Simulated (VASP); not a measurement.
Runs of VASP 6.6.1 on SmAg. It takes space group Pm-3m (No. 221, cubic). Conventional cell: a = 3.673 Å, b = 3.673 Å, c = 3.673 Å, α = 90.00°, β = 90.00°, γ = 90.00°. Sm (site symmetry m-3m) has 8 Ag at 3.18 Å as nearest neighbours. Around Ag (site symmetry m-3m) lie 8 Sm at 3.18 Å. 

| task | level | spin | U | cell | k mesh | cutoff (eV) | smearing | LDAUTYPE | hund's J | monkhorst-Pack mesh | optimiser | other keys | gap on the mesh (eV) | pressure (GPa) | moment (μB) |
| --- | --- | --- | --- | --- | --- | --- | --- | --- | --- | --- | --- | --- | --- | --- | --- |
| density of states | r2SCAN+D3(BJ)+U | collinear, random start | Ag d U = 4.5 eV, J = 1.0 eV, Sm f U = 8 eV, J = 1.0 eV | as given | 7 × 7 × 7 | 520 | tetrahedron | 2 | 1 | - | - | - | none | -0.2 | 0.00 |
| single point | RPBE | collinear, ferromagnetic start | - | as given | 7 × 7 × 7 | 520 | gaussian 0.05 eV | - | - | - | - | - | none | 4.4 | 0.00 |
| relaxation of cell and atoms | PBE | collinear, ferromagnetic start, SOC | - | relaxed | 5 × 5 × 5 | 600 | gaussian 0.05 eV | - | - | yes | BFGSLineSearch | shifted = yes | - | 0.0 | 0.05 |
| electron localisation function | r2SCAN+U | collinear, zero start | Ag d U = 5.3 eV, Sm f U = 6 eV | as given | 7 × 7 × 7 | 520 | tetrahedron | - | - | - | - | - | none | (a) | 0.00 |

Alike in all rows: potentials or basis VASP PAW PBE potentials, release 64 (Sm_3, Ag), 4f in core.

Estimate the missing entries.

(a) 1.3.

Caveats: the magnetic or orbital state may not be the lowest; the 4f electrons are frozen in the core as for a trivalent ion, so they carry no moment and show no levels; the PAW data sets were made with another functional, which shifts forces and pressure a little (some runs); spin-orbit coupling is left out, which moves the levels of the heavy elements (some runs); U is put on an f shell that these potentials keep in the core, so it has next to no effect (some runs); tetrahedron occupations give inexact forces and stress in metals (some runs); pairwise dispersion overbinds metals, which lowers pressure and volume (some runs).

A k mesh can miss the band edges, and rows without SOC leave out spin-orbit coupling on Ag, Sm.

A gap of «none» marks a metal or a gap under the smearing width.

Timing: 4 timed runs behind this (inputs of 2 atoms) took 24 s to 5 min of wall time each, on one MPI rank of Intel Xeon 6975P-C (Granite Rapids). Of these: RPBE single point, 24 s; PBE cell relaxation with spin-orbit coupling, 5 min. This isn't a like-for-like benchmark. The hosts were shared, so the times are rough.
